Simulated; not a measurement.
# Straining TaRu

All numbers below come from DFT PBEsol, scalar-relativistic, plane waves, PAW. (420 eV cutoff, 18×18×16 k-mesh, Gaussian smearing of 0.10 eV, no spin polarisation)

Starting point, cell and atoms relaxed:

```
CELL_PARAMETERS angstrom
3.02346 0.00000 0.00000
0.00000 3.02346 0.00000
0.00000 0.00000 3.38723
ATOMIC_POSITIONS crystal
Ta 0.50000 0.50000 0.50000
Ru 0.00000 0.00000 0.00000
```

Deformation: all cell vectors scaled alike, the atoms relaxed, all within the symmetry that the strain leaves. Energies are extrapolated to zero smearing. Stress is positive in compression, on the Cartesian axes of the cell above. On this cell's mesh the reference holds a stress of up to 0.32 GPa.

Spin–orbit coupling is left out, which can shift energies with elements as heavy as these.

```csv
strain (%),ΔE (meV/atom),a (Å),b (Å),c (Å),σxx (GPa),σyy (GPa),σzz (GPa)
-4.5,280.7,2.887,2.887,3.235,51.45,51.45,49.29
-3.0,118.8,2.933,2.933,3.286,31.01,31.01,29.39
-1.5,28.3,2.978,2.978,3.336,14.09,14.09,13.07
+0.0,0.0,3.023,3.023,3.387,0.26,0.26,-0.32
+1.5,25.4,3.069,3.069,3.438,-10.98,-10.98,-11.22
+3.0,97.1,3.114,3.114,3.489,-20.03,-20.03,-19.95
+4.5,208.3,3.160,3.160,3.540,-27.24,-27.24,-26.86
```

Run times: 7 of the runs behind this (PBEsol single point; inputs of 2 atoms) took 21 to 32 s of wall time each (median 30 s), on one thread of Arm Neoverse N1. Launch command: `dft run input.yaml --threads 1 --pin off --max-ram 1331MiB --backend cpu --events-out ev --progress --plain --runs-dir out`. The hosts were shared with other jobs. The program was a development build.
